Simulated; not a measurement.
**From the elastic tensor of RbCl to moduli and sound speeds**

Method: DFT LDA, scalar-relativistic, plane waves, PAW. Plane waves to 420 eV; Γ-centred k mesh 6×6×6; fixed occupations. No spin polarisation.

Symmetry: Pm-3m, No. 221, cubic system. Conventional cell: a = 3.785 Å, b = 3.785 Å, c = 3.785 Å, α = 90.00°, β = 90.00°, γ = 90.00°. Rb (site symmetry m-3m) is surrounded by 8 Cl at 3.28 Å. Around Cl (site symmetry m-3m) lie 8 Rb at 3.28 Å.

Relaxed-ion constants (GPa, on the Cartesian axes of the calculation):
```
52.6 14.1 14.1  0.0  0.0  0.0
14.1 52.6 14.1  0.0  0.0  0.0
14.1 14.1 52.6  0.0  0.0  0.0
 0.0  0.0  0.0 13.3  0.0  0.0
 0.0  0.0  0.0  0.0 13.3  0.0
 0.0  0.0  0.0  0.0  0.0 13.3
```

Density 3.704 g/cm³; 2 atoms in 54.21 Å³.

The values that follow are for a polycrystal of randomly turned grains, by Hill's mean where one number stands.

With S = C⁻¹: B_V = (C11+C22+C33+2(C12+C13+C23))/9, G_V = (C11+C22+C33−C12−C13−C23+3(C44+C55+C66))/15, 1/B_R = S11+S22+S33+2(S12+S13+S23), 15/G_R = 4(S11+S22+S33−S12−S13−S23)+3(S44+S55+S66); Hill is their mean. Then v_l = √((B+4G/3)/ρ), v_t = √(G/ρ), v_m = [(2/v_t³+1/v_l³)/3]^(−1/3) and Θ = (ħ/k_B)·v_m·(6π²n/V)^(1/3) for n atoms in the volume V; E = 9BG/(3B+G), ν = (3B−2G)/(2(3B+G)) and A^U = 5G_V/G_R + B_V/B_R − 6.

```
Bulk modulus, Voigt / Reuss / Hill          : 26.9 / 26.9 / 26.9 GPa
Shear modulus, Voigt / Reuss / Hill         : 15.7 / 15.2 / 15.4 GPa
Young's modulus                             : 39 GPa
Poisson ratio                               : 0.259
Pugh ratio B/G                              : 1.74
Universal anisotropy index                  : 0.16
Longitudinal and transverse sound speeds    : 3581 and 2042 m/s
Debye temperature from the mean sound speed : 225 K
```

This CsCl-type form isn't the usual stable structure of the compound.

Cost: the LDA elastic-constant run behind this (2 atoms in its input) took 6.3 s (wall time) on one thread (processor not recorded). The program was a development build.
